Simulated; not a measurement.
Crystal: MnBr2.

```xyz
3
Lattice="3.8200 0.0000 0.0000 -1.9100 3.3082 0.0000 0.0000 0.0000 6.1900" Properties=species:S:1:pos:R:3 pbc="T T T"
Br    1.9100    1.1027    4.6425
Br    0.0000    2.2055    1.5475
Mn    0.0000    0.0000    0.0000
```

Base run:

- Program: an electronic-structure code
- Functional: PBEsol
- Potentials or basis: built-in PAW
- Cutoff: 420 eV
- Density cutoff: 1680 eV
- k mesh: 8 × 8 × 5
- Occupations: fermi-dirac, width 0.05 eV
- Spin: collinear spin, ferromagnetic start
- Starting moments: [0.0, 0.0, 4.0] μB
- Hubbard terms: Mn d U = 1 eV

Its results: band gap on the k mesh 1.90 eV, indirect (least direct gap 1.99 eV); pressure -1.0 GPa; net moment 5.00 μB per cell; site moments Br +0.09; Mn +4.45 μB; largest force 0.342 eV/Å.

The run is repeated on the same cell with these changes: hubbard terms from Mn d U = 1 eV to Mn d U = 2 eV. What comes out?

Band gap on the k mesh 2.40 eV, indirect (least direct gap 2.50 eV); pressure -0.5 GPa; net moment 5.00 μB per cell; site moments Br +0.08; Mn +4.49 μB; largest force 0.285 eV/Å.

Caveats: the magnetic or orbital state may not be the lowest; the cell's inner coordinates are idealised or old, which leaves forces on the atoms; this functional lacks dispersion, which binds the layers, so the pressure and a relaxed spacing across them are unreliable; the PAW data sets come from PBE, with cores solved anew for the run's functional, which leaves a small shift of forces and pressure.

Not every run made on this cell is shown here.

Timing: two timed runs behind this (PBEsol+U band structure; inputs of 3 atoms) took 16 s of wall time each, on 2 threads of Arm Neoverse V1. Launch command: `dft run input.yaml --threads 2 --pin off --max-ram 5632MiB --backend cpu --events-out ev --progress --plain --runs-dir out`. The hosts were shared, so the times are rough. The program was a development build.
